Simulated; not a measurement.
Crystal: Ge.

```
CELL_PARAMETERS angstrom
1.48805 -2.59469 0.00000
1.48805 2.59469 0.00000
0.00000 0.00000 4.72760
ATOMIC_POSITIONS crystal
Ge 0.33345 0.66655 0.25000
Ge 0.66655 0.33345 0.75000
```

This isn't the form of Ge at room conditions, which is diamond.

- Program: an electronic-structure code
- Task: relaxation of cell and atoms
- Functional: BLYP
- Potentials or basis: built-in PAW
- Cutoff: 420 eV (not typed: the program's choice for these potentials)
- k mesh: 10 × 10 × 6
- Occupations: fermi-dirac, width 0.05 eV
- Spin: no spin polarisation

At the start: volume 18.25 Å³/atom.

Task: Where does the relaxation end?

Result: It ends after 15 steps and the volume is 21.46 Å³/atom (+17.6 %); space group Fmmm (No. 69, to 0.05 Å).

The path:
```tsv
step	energy change (eV)	largest force (eV/Å)	volume (Å³)
1	0.0000	0.0005	36.51
2	-0.1856	0.0038	41.38
3	-0.1940	0.0055	42.45
4	-0.1954	0.0190	42.53
5	-0.1978	0.0471	42.84
6	-0.2057	0.0702	43.34
7	-0.2116	0.0457	43.55
8	-0.2208	0.0024	42.79
9	-0.2250	0.0032	42.73
10	-0.2254	0.0013	42.73
11	-0.2254	0.0002	42.72
12	-0.2296	0.0003	42.72
13	-0.2298	0.0000	42.88
14	-0.2298	0.0000	42.92
15	-0.2298	0.0000	42.92
```

Final structure:
```
CELL_PARAMETERS angstrom
1.53458 -2.68525 0.00000
1.53458 2.68525 0.00000
0.00000 0.00000 5.20774
ATOMIC_POSITIONS crystal
Ge 0.25003 0.74997 0.25000
Ge 0.74997 0.25003 0.75000
```

Caveat: the volume moved by over 15 %; the plane-wave basis is chosen anew once the cell has moved, so the energies of steps on either side of that aren't comparable; the PAW data sets come from PBE, with cores solved anew for the run's functional, which leaves a small shift of forces and pressure.

The BLYP cell relaxation behind this (2 atoms in its input) took 44 s on 2 threads of Arm Neoverse V1, with a peak memory of 0.38 GiB. The command was `dft run input.yaml --threads 2 --pin off --max-ram 5632MiB --backend cpu --events-out ev --progress --plain --runs-dir out`. The host was shared, so the time is rough. The program was a development build.
